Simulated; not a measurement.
Input and command of a calculation (plane waves; scalar-relativistic PAW potentials unless the input names others):

```yaml
crystal:
  lattice:
    - [1.58, 0.9122134253, 6.15]
    - [-1.58, 0.9122134253, 6.15]
    - [0.0, -1.8244268506, 6.15]
  atoms:
    - { symbol: Mo, position: [0.0, 0.0, 0.0] }
    - { symbol: S, position: [0.25, 0.25, 0.25] }
    - { symbol: S, position: [0.417, 0.417, 0.417] }
basis:
  ecutwfc: 420
kpoints:
  mp_grid: { grid: [12, 12, 12] }
hamiltonian:
  xc: pbe
  dispersion: d3bj
scf:
  occupations: { method: gaussian, width: 0.02 }
  mixing: { algorithm: anderson, beta: 1.5, ndim: 1, preconditioner: none }
  max_iter: 75
output:
  forces: true
  eigenvalues: true
  stress: true
```

```bash
dft run input.yaml --threads 1 --pin off --max-ram 2560MiB --backend cpu --events-out ev --progress --plain --runs-dir out
```

Problem. Will this input run?

Solution. The program refuses it, because of mixing far too strong (scf.mixing: not typed → {"algorithm": "anderson", "beta": 1.5, "ndim": 1, "preconditioner": "none"}). Without that key it is accepted.

Abridged log:
```
Error: invalid value for `scf.mixing.beta`: must be finite and in (0, 1]; got 1.5
```